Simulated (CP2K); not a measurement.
# C in CP2K: work function with PBE

Aim: the work function of C with PBE.

Program: CP2K 2026.2. These are calculated values, not measurements. Logs are shortened: lines on timing, memory, paths and dates and some standing lists are left out, and cuts for length are marked.

### Step 1. The cell of the first run

The cell holds a slab with vacuum, 8 atoms: a = 2.456 Å, b = 2.456 Å, c = 25.509 Å, α = 90.00°, β = 90.00°, γ = 60.00°.

### Step 2. Work function, PBE (the (0 0 1) slab of C, cut from the database cell, not relaxed)

Input file c_workfunction.inp:

```
&GLOBAL
  PROJECT c_workfunction
  RUN_TYPE ENERGY_FORCE
  PRINT_LEVEL LOW
&END GLOBAL
&FORCE_EVAL
  METHOD QS
  &DFT
    BASIS_SET_FILE_NAME BASIS_MOLOPT_UZH
    POTENTIAL_FILE_NAME POTENTIAL_UZH
    &MGRID
      CUTOFF 450
      REL_CUTOFF 60
      NGRIDS 4
    &END MGRID
    &QS
      METHOD GPW
      EPS_DEFAULT 1.0E-10
    &END QS
    &KPOINTS
      SCHEME MONKHORST-PACK 12 12 1
      GAMMA_CENTERED T
      SYMMETRY T
      SYMMETRY_BACKEND SPGLIB
    &END KPOINTS
    &SCF
      SCF_GUESS ATOMIC
      EPS_SCF 1.0E-6
      MAX_SCF 100
      ADDED_MOS 22
      CHOLESKY OFF
      EPS_EIGVAL 1.0E-7
      &DIAGONALIZATION ON
        ALGORITHM STANDARD
      &END DIAGONALIZATION
      &MIXING ON
        METHOD BROYDEN_MIXING
        ALPHA 0.2
        BETA 1.5
        NBUFFER 8
      &END MIXING
      &SMEAR ON
        METHOD FERMI_DIRAC
        ELECTRONIC_TEMPERATURE 580.23
      &END SMEAR
    &END SCF
    &XC
      &XC_FUNCTIONAL PBE
      &END XC_FUNCTIONAL
    &END XC
    &PRINT
      &KPOINTS ON
      &END KPOINTS
      &MULLIKEN ON
      &END MULLIKEN
      &MO ON
        ENERGIES T
        OCCUPATION_NUMBERS T
        &EACH
          QS_SCF 0
        &END EACH
        ADD_LAST NUMERIC
      &END MO
      &LOWDIN ON
      &END LOWDIN
      &HIRSHFELD ON
        SHAPE_FUNCTION DENSITY
      &END HIRSHFELD
      &E_DENSITY_CUBE ON
        STRIDE 1
      &END E_DENSITY_CUBE
      &V_HARTREE_CUBE ON
        STRIDE 1
      &END V_HARTREE_CUBE
      &ELF_CUBE ON
        STRIDE 1
      &END ELF_CUBE
    &END PRINT
  &END DFT
  &SUBSYS
    &CELL
      A 2.4564546488 0.0000000000 0.0000000000
      B 1.2281170908 2.1274157688 0.0000000000
      C 0.0000000000 0.0000000000 25.5091420424
      PERIODIC XYZ
    &END CELL
    &COORD
      C   0.5801668473 0.3349795272 7.5000000000
      C   1.8084160905 1.0441519882 7.5006518066
      C   1.7744583162 1.0245452850 11.0028300786
      C   3.0027075594 1.7337177459 11.0034818852
      C   2.9687497851 1.7141110427 14.5056601572
      C   0.5124272887 0.2958677348 14.5063119638
      C   0.4784695143 0.2762610316 18.0084902358
      C   1.7067187575 0.9854334925 18.0091420424
    &END COORD
    &KIND C
      BASIS_SET TZVP-MOLOPT-PBE-GTH-q4
      POTENTIAL GTH-PBE-q4
    &END KIND
    &PRINT
      &ATOMIC_COORDINATES ON
      &END ATOMIC_COORDINATES
      &CELL ON
      &END CELL
    &END PRINT
  &END SUBSYS
  &PRINT
    &FORCES ON
    &END FORCES
  &END PRINT
&END FORCE_EVAL
```

Potentials or basis: POTENTIAL_UZH C GTH-PBE-q4; TZVP-MOLOPT-PBE-GTH basis.

Command:

```sh
$ OMP_NUM_THREADS=1 mpirun -n 2 cp2k.psmp -i c_workfunction.inp -o c_workfunction.out
```

c_workfunction.out:

```text

 CP2K| version string:                                       CP2K version 2026.2
 CP2K| Input file name                                        c_workfunction.inp

 GLOBAL| Force Environment number                                              1
 GLOBAL| Basis set file name                                    BASIS_MOLOPT_UZH
 GLOBAL| Potential file name                                       POTENTIAL_UZH
 GLOBAL| MM Potential file name                                     MM_POTENTIAL
 GLOBAL| Coordinate file name                                      __STD_INPUT__
 GLOBAL| Method name                                                        CP2K
 GLOBAL| Project name                                             c_workfunction
 GLOBAL| Run type                                                   ENERGY_FORCE
 GLOBAL| FFT library                                                       FFTW3
 GLOBAL| Diagonalization library                                       ScaLAPACK
 GLOBAL| Cholesky decomposition library                                ScaLAPACK
 GLOBAL| DGEMM library                                                      BLAS
 GLOBAL| Direct generalized diagonalization requested                          F
 GLOBAL| Matrix multiplication library                                 ScaLAPACK
 GLOBAL| Global print level                                                  LOW
 GLOBAL| Total number of message passing processes                             2
 GLOBAL| Number of threads for this process                                    1
 GLOBAL| CPU model name                                                  UNKNOWN

 CELL| Volume [angstrom^3]:                                           133.308234
 CELL| Vector a [angstrom]:       2.456     0.000     0.000   |a| =     2.456455
 CELL| Vector b [angstrom]:       1.228     2.127     0.000   |b| =     2.456455
 CELL| Vector c [angstrom]:       0.000     0.000    25.509   |c| =    25.509142
 CELL| Angle (b,c), alpha [degree]:                                    90.000000
 CELL| Angle (a,c), beta  [degree]:                                    90.000000
 CELL| Angle (a,b), gamma [degree]:                                    60.002969
 CELL| Numerically orthorhombic:                                              NO
 CELL| Periodicity                                                           XYZ

 CELL_REF| Volume [angstrom^3]:                                       133.308234
 CELL_REF| Vector a [angstrom     2.456     0.000     0.000   |a| =     2.456455
 CELL_REF| Vector b [angstrom     1.228     2.127     0.000   |b| =     2.456455
 CELL_REF| Vector c [angstrom     0.000     0.000    25.509   |c| =    25.509142
 CELL_REF| Angle (b,c), alpha [degree]:                                90.000000
 CELL_REF| Angle (a,c), beta  [degree]:                                90.000000
 CELL_REF| Angle (a,b), gamma [degree]:                                60.002969
 CELL_REF| Numerically orthorhombic:                                          NO
 CELL_REF| Periodicity                                                       XYZ
[... 9 lines left out ...]
 TOTAL NUMBERS AND MAXIMUM NUMBERS

  Total number of            - Atomic kinds:                                   1
                             - Atoms:                                          8
                             - Shell sets:                                     8
                             - Shells:                                        56
                             - Primitive Cartesian functions:                 40
                             - Cartesian basis functions:                    144
                             - Spherical basis functions:                    136

  Maximum angular momentum of- Orbital basis functions:                        2
                             - Local part of the GTH pseudopotential:          2
                             - Non-local part of the GTH pseudopotential:      0

 MODULE QUICKSTEP: ATOMIC COORDINATES IN ANGSTROM

   Atom Kind Element         X             Y             Z       Z(eff)     Mass
      1    1 C     6      0.580167      0.334980      7.500000   4.0000  12.0107
      2    1 C     6      1.808416      1.044152      7.500652   4.0000  12.0107
      3    1 C     6      1.774458      1.024545     11.002830   4.0000  12.0107
      4    1 C     6      3.002708      1.733718     11.003482   4.0000  12.0107
      5    1 C     6      2.968750      1.714111     14.505660   4.0000  12.0107
      6    1 C     6      0.512427      0.295868     14.506312   4.0000  12.0107
      7    1 C     6      0.478470      0.276261     18.008490   4.0000  12.0107
      8    1 C     6      1.706719      0.985433     18.009142   4.0000  12.0107

 SCF PARAMETERS         Density guess:                                    ATOMIC
                        --------------------------------------------------------
                        max_scf:                                             100
[... 7 lines left out ...]
                        --------------------------------------------------------
                        level_shift [a.u.]:                             0.000000
                        added MOs                                        22    0
[... 78 lines left out ...]
  Step     Update method      Time    Convergence         Total energy    Change
  ------------------------------------------------------------------------------
     1 NoMix/Diag. 0.20E+00    1.9     0.66131830       -45.8773798819 -4.59E+01
     2 Broy./Diag. 0.20E+00    2.2     0.01201752       -41.3566341942  4.52E+00
     3 Broy./Diag. 0.20E+00    2.2     0.06620070       -43.9602248362 -2.60E+00
     4 Broy./Diag. 0.20E+00    2.2     0.00233716       -45.1068022350 -1.15E+00
     5 Broy./Diag. 0.20E+00    2.2     0.00988655       -45.2165747840 -1.10E-01
     6 Broy./Diag. 0.20E+00    2.1     0.00142983       -45.4075758872 -1.91E-01
     7 Broy./Diag. 0.20E+00    2.2     0.00417084       -45.4683981185 -6.08E-02
     8 Broy./Diag. 0.20E+00    2.1     0.00052016       -45.5262789383 -5.79E-02
     9 Broy./Diag. 0.20E+00    2.2     0.00162251       -45.5379036611 -1.16E-02
    10 Broy./Diag. 0.20E+00    2.2     0.00072795       -45.5465478124 -8.64E-03
    11 Broy./Diag. 0.20E+00    2.1     0.00154219       -45.5443971381  2.15E-03
[... 10 lines left out ...]
    22 Broy./Diag. 0.20E+00    2.0     0.00003758       -45.5533977249 -4.06E-04
    23 Broy./Diag. 0.20E+00    2.1     0.00004249       -45.5534643943 -6.67E-05
    24 Broy./Diag. 0.20E+00    2.0     0.00002984       -45.5535079952 -4.36E-05
    25 Broy./Diag. 0.20E+00    2.0     0.00001782       -45.5534796894  2.83E-05
    26 Broy./Diag. 0.20E+00    2.0     0.00002455       -45.5534846091 -4.92E-06
    27 Broy./Diag. 0.20E+00    2.0     0.00000277       -45.5534802902  4.32E-06
    28 Broy./Diag. 0.20E+00    2.0     0.00000220       -45.5534924720 -1.22E-05
    29 Broy./Diag. 0.20E+00    2.0     0.00000130       -45.5534854867  6.99E-06
    30 Broy./Diag. 0.20E+00    2.1     0.00000109       -45.5534579112  2.76E-05
    31 Broy./Diag. 0.20E+00    2.0     0.00000053       -45.5534404493  1.75E-05

  *** SCF run converged in    31 steps ***

  Electronic density on regular grids:        -31.9999999988        0.0000000012
  Core density on regular grids:               31.9999999974       -0.0000000026
  Total charge density on r-space grids:       -0.0000000015
  Total charge density g-space grids:          -0.0000000015

  Overlap energy of the core charge distribution:               0.00000155610060
  Self energy of the core charge distribution:               -106.65373446668259
  Core Hamiltonian energy:                                     33.59829307663605
  Hartree energy:                                              41.54553942264738
  Exchange-correlation energy:                                -14.04345825442401
  Electronic entropic energy:                                  -0.00008178369913
  Fermi energy:                                                 0.03800168858276

  Total energy:                                               -45.55344044932153
  Total energy (extrapolated to T->0):                        -45.55339955747196

 MO| EIGENVALUES AND OCCUPATION NUMBERS FOR K POINT 1
 MO|
 MO|  Index      Eigenvalue [a.u.]        Eigenvalue [eV]             Occupation
 MO|      1              -0.541297             -14.729429               2.000000
 MO|      2              -0.539890             -14.691153               2.000000
 MO|      3              -0.538136             -14.643428               2.000000
 MO|      4              -0.536713             -14.604700               2.000000
 MO|      5              -0.400557             -10.899703               2.000000
 MO|      6              -0.399560             -10.872590               2.000000
[... 611 lines left out ...]
 MO|     37               0.693210              18.863215               0.000000
 MO|     38               0.780014              21.225263               0.000000
 MO| Sum:                                                              32.000000
 MO| E(Fermi):            0.038002 a.u.          1.034079 eV
 MO| Band gap:            0.386159 a.u.         10.507915 eV

 [... the levels of further k-points ...]

 The electron density is written in Cube    file format to the file:

 c_workfunction-ELECTRON_DENSITY-1_0.cube

 !-----------------------------------------------------------------------------!
                     Mulliken Population Analysis

 #  Atom  Element  Kind  Atomic population                           Net charge
       1     C        1          3.998087                              0.001913
       2     C        1          4.000628                             -0.000628
       3     C        1          4.000449                             -0.000449
       4     C        1          4.000835                             -0.000835
       5     C        1          4.000802                             -0.000802
       6     C        1          4.000482                             -0.000482
       7     C        1          4.000673                             -0.000673
       8     C        1          3.998043                              0.001957
 # Total charge                             32.000000                 -0.000000

 !-----------------------------------------------------------------------------!

 !-----------------------------------------------------------------------------!
                           Hirshfeld Charges

  #Atom  Element  Kind  Ref Charge     Population                    Net charge
      1       C      1       4.000          4.000                        -0.000
      2       C      1       4.000          4.000                         0.000
      3       C      1       4.000          4.000                        -0.000
      4       C      1       4.000          4.000                        -0.000
      5       C      1       4.000          4.000                        -0.000
      6       C      1       4.000          4.000                        -0.000
      7       C      1       4.000          4.000                         0.000
      8       C      1       4.000          4.000                        -0.000

  Total Charge                                                           -0.000
 !-----------------------------------------------------------------------------!

 LOWDIN POPULATION ANALYSIS

 #  Atom  Element  Kind  Atomic population                           Net charge
       1     C        1          4.000221                             -0.000221
       2     C        1          3.999099                              0.000901
       3     C        1          4.000437                             -0.000437
       4     C        1          4.000244                             -0.000244
       5     C        1          4.000244                             -0.000244
       6     C        1          4.000437                             -0.000437
       7     C        1          3.999099                              0.000901
       8     C        1          4.000220                             -0.000220
 # Total charge                             32.000000                  0.000000

               ----- ELF is computed on the real space grid -----

 ELF is written in Cube    file format to the file:

 c_workfunction-ELF_S1-1_0.cube

 ENERGY| Total FORCE_EVAL ( QS ) energy [hartree]            -45.553447845952668

 FORCES| Atomic forces [hartree/bohr]
 FORCES|   Atom     x               y               z               |f|
 FORCES|      1  3.01228179E-05  1.74018187E-05 -5.88736053E-04   5.89762959E-04
 FORCES|      2 -5.55957603E-05 -3.20959555E-05 -6.43238717E-04   6.46434131E-04
 FORCES|      3  4.69803431E-05  2.71308780E-05 -1.68052519E-04   1.76592430E-04
 FORCES|      4 -6.29160317E-05 -3.63316492E-05  1.71657854E-04   1.86399663E-04
 FORCES|      5  6.00998180E-05  3.47056130E-05 -1.85843882E-04   1.98379475E-04
 FORCES|      6 -4.55199996E-05 -2.62877043E-05  1.68394816E-04   1.76408412E-04
 FORCES|      7  4.37858660E-05  2.52769948E-05  6.36170019E-04   6.38175855E-04
 FORCES|      8 -3.20145948E-05 -1.84939894E-05  6.07166864E-04   6.08291511E-04
 FORCES| Sum    -1.50575414E-05 -8.69399393E-06 -2.48161831E-06
 FORCES| Total atomic force                                       1.75634140E-05
```

It took 72 s on 2 MPI ranks of Arm Neoverse V2, shared host.

What came out:

| Item | Value |
| --- | --- |
| Free energy | -1239.5724 eV |
| Largest force | 0.033 eV/Å |
| Band gap on the k mesh | 0.00 eV, direct |
| Work function | 4.28 eV |
| Work function of the upper face | 4.28 eV |
| Work function of the lower face | 4.28 eV |

Forces on the atoms (eV/Å):
```
C    0.002  0.001 -0.030
C   -0.003 -0.002 -0.033
C    0.002  0.001 -0.009
C   -0.003 -0.002  0.009
C    0.003  0.002 -0.010
C   -0.002 -0.001  0.009
C    0.002  0.001  0.033
C   -0.002 -0.001  0.031
```

Levels at points of the mesh, in eV from the valence-band top:
| k point | band 12 | band 13 | band 14 | band 15 | band 16 | band 17 | band 18 | band 19 | band 20 | band 21 |
| --- | --- | --- | --- | --- | --- | --- | --- | --- | --- | --- |
| (0.00, 0.00, 0.00) | -3.15 | -3.15 | -3.15 | -3.15 | -3.15 | 5.66 | 6.49 | 7.64 | 8.49 | 8.50 |
| (0.00, 0.50, 0.00) | -6.58 | -2.64 | -2.51 | -2.33 | -2.18 | 1.50 | 1.69 | 1.89 | 2.00 | 8.03 |
| (0.50, 0.50, 0.00) | -6.58 | -2.61 | -2.50 | -2.35 | -2.21 | 1.54 | 1.71 | 1.88 | 1.96 | 8.02 |

Caveat: with a gap the Fermi level, and so the work function, lies anywhere in the gap; the basis of atomic orbitals isn't converged, which shifts pressures, moduli and gaps.
